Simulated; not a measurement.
# One structure, 3 elements: FeSi, SiRu, SiOs

Plane-wave DFT with scalar-relativistic PAW potentials, cutoff 420 eV, Γ-centred meshes chosen by cell and gap, Gaussian smearing with energies taken to zero width. Every cell was relaxed (cell and atoms) in a run of its own, within the symmetry of its start. Functional: PBE.

All members share space group Pm-3m and the same sites; only the element on one set of sites changes (Fe, Ru, Os). Members needn't be the stable form of their composition. Energies over the elements, where given, are against the elements' standard states in the same functional (H₂, N₂, O₂ and halogens uncorrected, Hg as a solid). The first member:

Space group Pm-3m (No. 221). a = 2.759 Å, b = 2.759 Å, c = 2.759 Å, α = 90.00°, β = 90.00°, γ = 90.00°
| atom | site | symmetry | x | y | z |
| --- | --- | --- | --- | --- | --- |
| Fe | 1a | m-3m | 0.0000 | 0.0000 | 0.0000 |
| Si | 1b | m-3m | 0.5000 | 0.5000 | 0.5000 |

```csv
compound,V (Å³/atom),a (Å),energy over elements (eV/atom)
FeSi,10.50,2.759,-0.485
SiOs,12.94,2.958,-0.330
```

Predict the member with Ru.

V (Å³/atom) 12.66, a (Å) 2.936, energy over elements (eV/atom) -0.627. Interpolating linearly in period between Fe and Os would give 11.72 Å³/atom (7.4 % too small), with -0.408 eV/atom over the elements. Over the whole series the volume grows at each step down the group; all are metallic on the mesh; binding against the elements is strongest for Ru. Os is hardly larger than Ru here (12.94 against 12.66 Å³/atom), as one expects from the lanthanide contraction and relativistic shrinking of 6s.

Spin-orbit coupling is left out, which matters for the bands of heavy elements. Spin polarisation was left out, and a magnetic state may lie lower.

Run times: 7 timed runs behind this took 1.4 s to 5.8 min of wall time each (median 18 s), on 1 to 4 threads of various Arm Neoverse and Intel Xeon processors (where recorded). Launch command of the longest: `dft run input.yaml --threads 2 --pin off --max-ram 5120MiB --backend cpu --events-out ev --progress --plain --runs-dir out`. Some hosts were shared, so the times are rough. The program was a development build.
